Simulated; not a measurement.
# CsGeCl₃ (R3m): zone-centre phonons and dielectric response

Perturbation theory with PBEsol in a PAW code on the PBEsol cell, ground state and force constants on a 4×4×4 mesh. The values are computed, spin-unpolarised, and not measurements.

Space group R3m (No. 160), trigonal; a = 7.531 Å, c = 9.260 Å in the conventional setting, 30.32 Å³ an atom. Cs has 12 Cl at 3.77–3.78 Å; Ge has 6 Cl at 2.40–2.93 Å; Cl has 2 Ge at 2.40–2.93 Å and 4 Cs at 3.77–3.78 Å.

```cif
data_structure
_symmetry_space_group_name_H-M 'R3m:H'
_symmetry_Int_Tables_number 160
_cell_length_a 7.5305
_cell_length_b 7.5305
_cell_length_c 9.2597
_cell_angle_alpha 90.000
_cell_angle_beta 90.000
_cell_angle_gamma 120.000
_cell_volume 454.75
loop_
_atom_site_label
_atom_site_type_symbol
_atom_site_symmetry_multiplicity
_atom_site_Wyckoff_symbol
_atom_site_fract_x
_atom_site_fract_y
_atom_site_fract_z
_atom_site_occupancy
Cs1 Cs 3 a 0.33333 0.66667 0.66221 1
Ge1 Ge 3 a 0.33333 0.66667 0.17642 1
Cl1 Cl 9 b 0.17841 0.35682 0.31690 1
```

Optical modes without the longitudinal term:
```
ω (cm⁻¹)  degeneracy  IR intensity, summed over the level ((D/Å)²/amu)
      39           1                                              0.58
      41           2                                              1.17
      61           1                                              0.00
      72           2                                              0.05
     102           2                                              0.28
     124           1                                              0.29
     168           2                                             25.13
     204           1                                             10.47
```

The zone-centre optical frequencies run from 39 to 204 cm⁻¹, none imaginary (the rest of the zone wasn't tested). With the long-range field the highest mode reaches 276 cm⁻¹. By the program's warning the force constants, and with them frequencies and ε⁰, aren't converged on this mesh. Of the real levels 7 are infrared active, the strongest at 168 cm⁻¹.

The clamped-ion dielectric constant comes out as 4.59 along x and y, 4.43 along z. With the ions relaxed, ε⁰ is 16.1 along x and y, 13.7 along z. Born charges, averaged over directions: Cs +1.35, Ge +3.47, Cl -1.61 e.

For comparison, on the r2SCAN cell the mean ε∞ is 3.48 with r2SCAN (ground state on 4×4×4; least gap 2.43 eV in its run on 6×6×6 and the special points), 3.68 with PBE (ground state on 4×4×4; least gap 2.13 eV in its run on 6×6×6 and the special points).

The runs are scalar-relativistic, without spin-orbit coupling.

Cost: 8 timed runs behind this took 9.3 s to 2.2 min of wall time each (median 24 s), on 4 threads of Arm Neoverse V1. For example: PBE band structure (5 atoms), 9.3 s; r2SCAN single point (5 atoms), 11 s; PBEsol relaxation (5 atoms), 14 s; PBE relaxation (5 atoms), 16 s; r2SCAN relaxation (5 atoms), 32 s; PBEsol phonon run, 2.1 min. Launch command: `dft run input.yaml --threads 4 --pin off --max-ram 5529MiB --backend cpu --events-out ev --progress --plain --runs-dir out`. The times give a sense of scale, and aren't a controlled comparison. The hosts were shared, and the program was a development build.
